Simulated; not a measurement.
EuZn2P2

Level of theory: DFT, PBE with spin–orbit coupling, two-component spinors; plane waves to 420 eV with PAW datasets, 8×8×4 k-mesh, Gaussian smearing of 0.05 eV; PAW files: the program's generated set soft_2.

```
CELL_PARAMETERS angstrom
4.08674 0.00000 0.00000
-2.04337 3.53922 0.00000
0.00000 0.00000 6.84509
ATOMIC_POSITIONS crystal
Eu 0.00000 0.00000 0.00000
P 0.66667 0.33333 0.73360
P 0.33333 0.66667 0.26640
Zn 0.66667 0.33333 0.36423
Zn 0.33333 0.66667 0.63577
```

The chain of runs began from a structure of the Materials Project database, expanded in volume; all values here are this work's own. Such entries can be computed or ordered models and not known phases.

Magnetic state: ferromagnetic, site spin moments Eu 6.33 μB, along [001] (Cartesian), which lowers the symmetry.

The run above is the reference. The same cell was run again with other input settings; several of them aren't fit for production, so the rows show the settings' effect and aren't properties of the material.

```tsv
keys changed	outcome	ΔE (meV/atom)	P (GPa)	gap on the mesh (eV)	cell moment (μB)	largest force component (eV/Å)	SCF iterations	rough core-seconds	new warnings
none (reference)	converged	0.0	0.0	metal	6.95	0.006	–	–	–
accuracy: "high"; hamiltonian.xc: "pbe" → "pbesol"	converged	–	-3.7	metal	6.95	0.055	23	230	–
hamiltonian.hubbard: {"sites": [{"species": "Eu", "l": "f", "u_eff": 8.0}], "double_counting": "fll"}	converged	–	1.8	0.27	6.96	0.180	18	260	–
scf.occupations.method: "gaussian" → "methfessel_paxton"; scf.occupations.width: 0.05 → 0.15	converged	0.5	0.0	metal	6.95	0.005	23	240	–
```

ΔE is the energy with the smearing extrapolated to zero. It is left out where the change alters the Hamiltonian or the spin treatment. The varied runs start from atomic densities (corrected by the program's trained start where that serves), with the default search for lower states unless a row changes it, while the reference went on from a saved state, so a magnet may end in another state whatever the setting.

**Question.** What happens with these changes: hamiltonian.dispersion: "d4"; hamiltonian.hubbard: {"sites": [{"species": "Eu", "l": "f", "u_eff": 8.0}], "double_counting": "fll"}?

**Answer.** outcome converged, P (GPa) -0.9, gap on the mesh (eV) 0.27, cell moment (μB) 6.96, largest force component (eV/Å) 0.200, SCF iterations 18, rough core-seconds 250.

The pair part of a dispersion correction pulls inward (a three-body part mostly pushes out), and in metals and ionic crystals with large ions it often overbinds.

1 further run (cut off, refused for memory, with changed atoms or starts, or in doubt) is left out.

Of the reference: Without a U or exact exchange the f states pile up at the Fermi level, so the metal found here may be the functional's error. Site moments are of spin, integrated over Gaussian weights of 0.5 Å, which gives about a tenth less on f atoms than spheres do. Only parallel moments were tried, so the real magnetic order may be another.

Hardware used for the timed runs behind this: 4 threads of Arm Neoverse V2. The hosts were shared, and the program was a development build.
